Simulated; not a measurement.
# CuCl2 (I4/mmm): phonons with LDA

Aim: the phonons of CuCl2 with LDA.

Program: an electronic-structure code. These are calculated values, not measurements. Logs are shortened: lines on timing, memory, paths and dates and some standing lists are left out, and cuts for length are marked.

### 1 The crystal as given

Symmetry: I4/mmm, No. 139, tetragonal system. Conventional cell: a = 4.510 Å, b = 4.510 Å, c = 13.720 Å, α = 90.00°, β = 90.00°, γ = 90.00°. Cu (site symmetry 4/mmm) has 4 Cl at 2.25 Å as nearest neighbours. Cl (site symmetry mmm) is surrounded by 2 Cu at 2.25 Å.

Measurements of this composition are mostly on another form, of space group No. 12.

### 2 Phonons, LDA

Input file input.yaml:

```yaml
crystal:
  lattice:
    - [-2.254859, 2.254859, 6.859903]
    - [2.254859, -2.254859, 6.859903]
    - [2.254859, 2.254859, -6.859903]
  atoms:
    - { symbol: Cu, position: [0.0, 0.0, 0.0] }
    - { symbol: Cl, position: [0.0, 0.5, 0.5] }
    - { symbol: Cl, position: [0.5, 0.0, 0.5] }
hamiltonian:
  xc: lda
  pseudopotentials: { kind: paw }
kpoints:
  mp_grid: { grid: [6, 6, 6] }
scf:
  occupations: { method: fermi_dirac, width: 0.05 }
phonons:
  method: dfpt
```

Potentials or basis: built-in PAW.

On the command line:

```console
dft run input.yaml --threads 2 --pin off --max-ram 5632MiB --backend cpu --events-out ev --progress --plain --runs-dir out
```

Standard output:

```text
Warning: RAYON_NUM_THREADS=2 ignored (pool sized by the plan → 2); use --threads N
zone centre: on kpoints.mp_grid the ground state, and the responses unless they are solved on pairs of k-points, stand on 46 of the mesh's 216 k-points, reduced under 8 symmetry operations, with k and −k counted as one. Each operation leaves every solved displacement unchanged or reverses it
Engine: dft, x86_64-unknown-linux-gnu
Pseudopotentials: kind: paw
Pseudopotential: Cu, paw, valence charge 19, recommended cutoff 420 eV (normal), Cu.paw
Pseudopotential: Cl, paw, valence charge 7, recommended cutoff 420 eV (normal), Cl.paw
Functional definition: SPW92
  exchange = slater_x
  correlation = pw_c
Crystal: 3 atoms, lattice volume = 139.514 Å³
Basis set: ecut = 420 eV, 2759 PW (Γ), exchange–correlation on 108×108×108 points (8 copies of the dense FFT grid, shifted against one another)
Bands: 21, of which v1, the nominal top of the filled ones, is band 17 counted from 1 (16 counted from 0)
Symmetry: 16 space group operations
k-points: 46 of 216 (irreducible under 8 space group operations)
Non-local potential: Cu, projectors of the file, l = 0: 3, l = 1: 2, l = 2: 3, l = 3: 1
Non-local potential: Cl, projectors of the file, l = 0: 2, l = 1: 2, l = 2: 2
PAW form: soft (Blöchl's): semilocal exchange-correlation on the pseudo side does not see the compensation charge
PAW frozen core: Cu, regenerated for the run's functional, and the local potential with it (the file was generated under x = pbe(κ = 0.804, μ = 0.2195149727645171), c = pbe(β = 0.06672455060314922))
PAW frozen core: Cl, regenerated for the run's functional, and the local potential with it (the file was generated under x = pbe(κ = 0.804, μ = 0.2195149727645171), c = pbe(β = 0.06672455060314922))
PAW one-centre angular grid: Cu, 590 points (default); XC on 64 Gauss nodes
PAW one-centre angular grid: Cl, 110 points (default); XC on 64 Gauss nodes
Initial density: superposition of atomic densities (neutral atoms: chi_scale 0, normalization atom), corrected by the library's trained network
Initial wavefunctions: pseudopotential atomic-orbital guess
Functional: x = slater, c = lda
SCF iter   1: F=—  HF=-8644.382912 eV  |F-HF|=—  |Δ(HF+E_count)|=         —  Δρ=1.06e-2  dr2=1.90e-1  ethr=1.77e-3  ⟨swp⟩=7.7  Hψ=5543  notcnv=0
preconditioner: auto → LDOS  [metal: Δε(μ)=0.136 eV  Ē_g=10.143 eV  σ=0.050 eV  W_gap=0.48  n_scr=24 (ndim 8)  ℏωp=15.7 eV  f_vac=0.523  D(μ)=3.40/eV (n_scr^D=24)  β→1.0]
SCF iter   2: F=—  HF=-8644.366542 eV  |F-HF|=—  |Δ(HF+E_count)|=   1.64e-2  Δρ=1.21e-2  dr2=1.31e-1  ethr=5.74e-4  ⟨swp⟩=2.0  Hψ=1930  notcnv=0  defer=2
SCF iter   3: F=—  HF=-8644.347921 eV  |F-HF|=—  |Δ(HF+E_count)|=   1.86e-2  Δρ=2.28e-3  dr2=6.94e-3  ethr=3.96e-4  ⟨swp⟩=2.0  Hψ=1529  notcnv=0  defer=2
SCF iter   4: F=—  HF=-8644.352144 eV  |F-HF|=—  |Δ(HF+E_count)|=   4.22e-3  Δρ=3.78e-3  dr2=1.63e-2  ethr=2.10e-5  ⟨swp⟩=2.0  Hψ=2043  notcnv=0  defer=2
SCF iter   5: F=—  HF=-8644.351749 eV  |F-HF|=—  |Δ(HF+E_count)|=   3.95e-4  Δρ=1.60e-3  dr2=2.75e-3  ethr=2.10e-5  ⟨swp⟩=2.0  Hψ=1192  notcnv=0  defer=2
SCF iter   6: F=—  HF=-8644.351539 eV  |F-HF|=—  |Δ(HF+E_count)|=   2.10e-4  Δρ=2.19e-4  dr2=5.33e-5  ethr=8.35e-6  ⟨swp⟩=1.1  Hψ=1124  notcnv=0  defer=2
SCF iter   7: F=—  HF=-8644.351537 eV  |F-HF|=—  |Δ(HF+E_count)|=   2.47e-6  Δρ=2.57e-5  dr2=7.41e-7  ethr=1.62e-7  ⟨swp⟩=2.1  Hψ=1267  notcnv=0  defer=2
SCF iter   8: F=—  HF=-8644.351540 eV  |F-HF|=—  |Δ(HF+E_count)|=   3.24e-6  Δρ=9.98e-6  dr2=1.07e-7  ethr=2.25e-9  ⟨swp⟩=2.1  Hψ=1304  notcnv=0  defer=2
SCF iter   9: F=—  HF=-8644.351540 eV  |F-HF|=—  |Δ(HF+E_count)|=   8.36e-9  Δρ=8.41e-7  dr2=6.67e-10  ethr=3.25e-10  ⟨swp⟩=1.0  Hψ=964  notcnv=0  defer=2
SCF iter  10: F=—  HF=-8644.351540 eV  |F-HF|=—  |Δ(HF+E_count)|=  6.38e-10  Δρ=3.13e-7  dr2=1.05e-10  ethr=2.02e-12  ⟨swp⟩=2.4  Hψ=1545  notcnv=0  defer=2
SCF iter  11: F=-8644.351540 eV  HF=-8644.351540 eV  |F-HF|=7.28e-12  |Δ(HF+E_count)|=  7.28e-12  Δρ=7.33e-8  dr2=6.01e-12  ethr=1.00e-12  ⟨swp⟩=5.0  Hψ=4463  notcnv=0
SCF 1 converged in 11 iterations: F = -8644.351540 eV  dr2 = 6.01e-12
DFPT response loops at Γ: preconditioner auto → none (partly filled bands, converged f_vac=0.520); β = 0.50; Broyden in place of MSR1
SCF converged after 11 iterations
Free energy (F): -8644.351540 eV
Harris-Foulkes:  -8644.351540 eV  (|F-HF|=7.28e-12)
Internal energy: -8644.322065 eV  (E = F + TS)
E sigma→0 (E₀):  -8644.336802 eV
Entropy (-TS):   -0.029475 eV (-9.825 meV/atom)
Fermi energy:    -2.052530 eV
--- Per-component energies (eV) ---
  E_band       = -801.723398
  E_kinetic    = 618.475373
  E_local      = -9463.516192  (includes V_loc(G=0)·N_el)
  E_nonlocal   = 460.669712
  E_hartree    = 4195.788324
  E_xc         = -296.732101
  E_vxc        = -352.970368  (∫ρ·V_xc dr)
  E_paw        = -2847.852824  (= ΣΔE_a)
  E_vpaw       = -455.958726  (= ΣTr[D̂ρ^β])
  E_aug_tail   = 0.000403  (compensation charges beyond the density's cutoff)
  E_ewald      = -1311.985403
  E_core_change = 0.830644  (= ΣΔE_core)
  E_smearing   = -0.029475  (= −TS)
  E_closure    = -0.000000  (closes the sum)
  Σ components = -8644.351540   (vs F -8644.351540, Δ=0.00e0)
--- Band table (eV; the first three rows and the last of 46) ---
  k-point 0: bands = ["-112.9254", "-70.9412", "-70.9412", "-70.3808", "-16.6625", "-15.4970", "-5.9543", "-5.9543", "-4.4418", "-4.1895", "-3.9108", "-3.7527", "-3.7527", "-3.5396", "-3.0440", "-2.7573", "-2.7573", "0.8596", "3.7367", "5.7175", "6.6119"]
  k-point 1: bands = ["-112.9254", "-70.9412", "-70.9412", "-70.3808", "-16.4961", "-15.6065", "-6.5460", "-6.0987", "-4.6721", "-4.5327", "-4.0730", "-3.4636", "-3.4514", "-3.4328", "-3.0364", "-2.8023", "-2.2615", "1.9734", "4.2149", "4.9780", "7.1825"]
  k-point 2: bands = ["-112.9254", "-70.9412", "-70.9412", "-70.3808", "-16.1221", "-15.8116", "-7.6330", "-6.3650", "-5.6379", "-4.6181", "-4.4825", "-3.3530", "-3.0455", "-2.8074", "-2.5435", "-2.3843", "-1.1108", "3.6668", "4.0240", "5.6431", "6.5449"]
  k-point 45: bands = ["-112.9254", "-70.9412", "-70.9412", "-70.3808", "-16.6624", "-15.4970", "-5.9545", "-5.9545", "-4.4595", "-4.1895", "-3.9109", "-3.7525", "-3.7525", "-3.5369", "-3.0414", "-2.7573", "-2.7573", "0.9158", "4.1352", "5.0282", "7.3958"]
--- Phonons (Γ-DFPT): 5 representative perturbations + reference, on 46 of 216 k-points (Σ response iterations 16) ---
  k mesh reduced under 8 symmetry operations, with k and −k counted as one. Each operation leaves every solved displacement unchanged or reverses it
  ASR residual: 8.234e-5 → 0.000e0 eV/Å²; symmetrization residual: 3.407e-6 eV/Å²
  ASR residual per site (eV/Å²): 8.23e-5 2.78e-5 2.78e-5
  Γ frequencies (cm⁻¹): -44.78 -31.43 0.00 0.00 0.00 45.84 45.84 299.49 299.49
  non-analytic LO–TO correction: not included (Born effective charges unavailable; polar crystals: no LO–TO splitting at Γ)
```

Wall time 2.2 min (2 threads of AMD EPYC (Zen 3), shared host); peak memory 0.81 GiB.

What came out:

```
Free energy                   : -8644.3515 eV
Band gap on the k mesh        : none (metal or under the smearing width)
Highest phonon frequency at Γ : 299 cm⁻¹
Most unstable mode            : 45i cm⁻¹
```

Phonon frequencies in cm⁻¹ (negative: imaginary):
| q point | frequencies |
| --- | --- |
| (0.000, 0.000, 0.000) | -45 -31 0 0 0 46 46 299 299 |

Caveat: some modes are imaginary; an odd number of electrons without spin polarisation forces a metal; a magnetic or distorted state may lie lower; the run has no spin polarisation; semilocal functionals often make such compounds metallic where correlation or magnetic order opens a gap, which also shifts bond lengths; the PAW data sets come from PBE, with cores solved anew for the run's functional, which leaves a small shift of forces and pressure. With open d or f shells a metallic result of LDA can be an artefact of self-interaction; +U or a hybrid may open a gap.
